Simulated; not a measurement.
EuS: frozen-core PAW against all-electron methods

```
Eu S
1.0
     0.00000    2.97850    2.97850
     2.97850    0.00000    2.97850
     2.97850    2.97850    0.00000
Eu S
1 1
Cartesian
  0.0000 0.0000 0.0000
  3.0940 3.0940 3.0940
```

Atom numbers follow the list: Eu1, S2.

The cell is COD entry 1010394, as deposited and not checked against the literature; nothing was relaxed. It is an old determination, and later ones may differ. The listed cell was then made from it by scaling, straining or moving an atom.

Where the f shell is localised, expect the real compound to differ from this run without U.

The magnetic state is the one reached from the start moments; no search over orders was made, so it needn't be the ground state.

No spin–orbit coupling, which matters for the heavy atoms here.

Levels of theory: DFT, PBE, PAW with the program's default frozen-core files, scalar-relativistic; DFT, PBE, all-electron LAPW, scalar-relativistic.

For PAW: a Γ-centred 10×10×10 k mesh, Fermi–Dirac smearing of 0.05 eV, cutoff 420 eV, spin-polarised from start moments Eu1 7 μB. LAPW targets a basis error of 0.25 meV/atom. The runs share mesh, smearing and spin set-up. Plane-wave (PAW) pressures include the program's estimate of the Pulay term.

Stress and pressure are positive in compression.

The change that made this cell: atom 2 (S) moved by (0.1155, 0.1155, 0.1155) Å.

PAW results:

| quantity | PAW |
| --- | --- |
| pressure (GPa) | -1.74 |
| stress yz (GPa) | -0.14 |
| stress xz (GPa) | -0.14 |
| stress xy (GPa) | -0.14 |
| force on Eu1, y (eV/Å) | 0.329 |
| force on S2, x (eV/Å) | -0.329 |
| moment of the cell (μB) | 6.993 |

(1) What does all-electron LAPW give for the same quantities?

Results:

(1) 
```json
{"quantity": "pressure (GPa)", "LAPW": "-1.64"}
{"quantity": "stress yz (GPa)", "LAPW": "-0.14"}
{"quantity": "stress xz (GPa)", "LAPW": "-0.14"}
{"quantity": "stress xy (GPa)", "LAPW": "-0.14"}
{"quantity": "force on Eu1, y (eV/Å)", "LAPW": "0.330"}
{"quantity": "force on S2, x (eV/Å)", "LAPW": "-0.330"}
{"quantity": "moment of the cell (μB)", "LAPW": "6.993"}
```

Timing: of two timed runs behind this (inputs of 2 atoms), the shorter needed 41 s of wall time and the longer 3.4 min, on one thread (processor not recorded). Launch command: `dft run input.yaml --threads 1 --pin off --max-ram 3072MiB --backend cpu --events-out ev --progress --plain --runs-dir out`. The program was a development build.
